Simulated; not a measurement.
## LaBr under changes of volume

One of the cells (39.312 Å³/atom); the others are scaled copies at fixed shape and fractional positions:

```xyz
4
Lattice="2.0660 1.1928 10.6346 -2.0660 1.1928 10.6346 0.0000 -2.3857 10.6346" Properties=species:S:1:pos:R:3 pbc="T T T"
La    0.0000    0.0000    3.8250
La    0.0000    0.0000   28.0787
Br    0.0000    0.0000   12.5246
Br    0.0000    0.0000   19.3791
```

The cell comes from a database or a generator and needn't be the stable form of this composition.

* Program: an electronic-structure code
* Functional: PBE
* Potentials or basis: built-in PAW
* Cutoff: 420 eV (not typed: the program's choice for these potentials)
* k mesh: 8 × 8 × 8
* Occupations: fermi-dirac, width 0.05 eV
* Spin: no spin polarisation

```csv
volume (Å³/atom),energy over the lowest point (meV/atom),pressure (GPa),largest force (eV/Å)
36.954,?,?,?
37.740,5.31,1.2,0.270
38.526,1.12,0.6,0.149
39.312,0.00,0.0,0.046
40.099,1.66,-0.6,0.069
40.885,5.83,-1.1,0.167
41.671,12.29,-1.5,0.258
```

What does the run at 36.954 Å³/atom give?

Energy over the lowest point 12.89 meV/atom; pressure 1.9 GPa; largest force 0.400 eV/Å.

Worked out: A Birch-Murnaghan fit of order 3 (a polynomial in V^(-2/3)) to the other rows has its minimum at 39.22 Å³/atom with B0 = V·E''(V) = 29 GPa and B' = 3.9 at fixed shape and positions, which overstates the stiffness. It gives 12.88 meV/atom at 36.954 Å³/atom, against the run's 12.89, and -dE/dV = 1.9 GPa, against 1.9.

Energies are extrapolated to zero smearing.

Cost: 7 timed runs behind this (PBE single point; inputs of 4 atoms) took 4.1 to 6.7 s of wall time each (median 4.4 s), on 2 threads of AMD EPYC 9B14 (Zen 4). Launch command: `dft run input.yaml --threads 2 --pin off --max-ram 5120MiB --backend cpu --events-out ev --progress --plain --runs-dir out`. The hosts were shared with other jobs. The program was a development build.
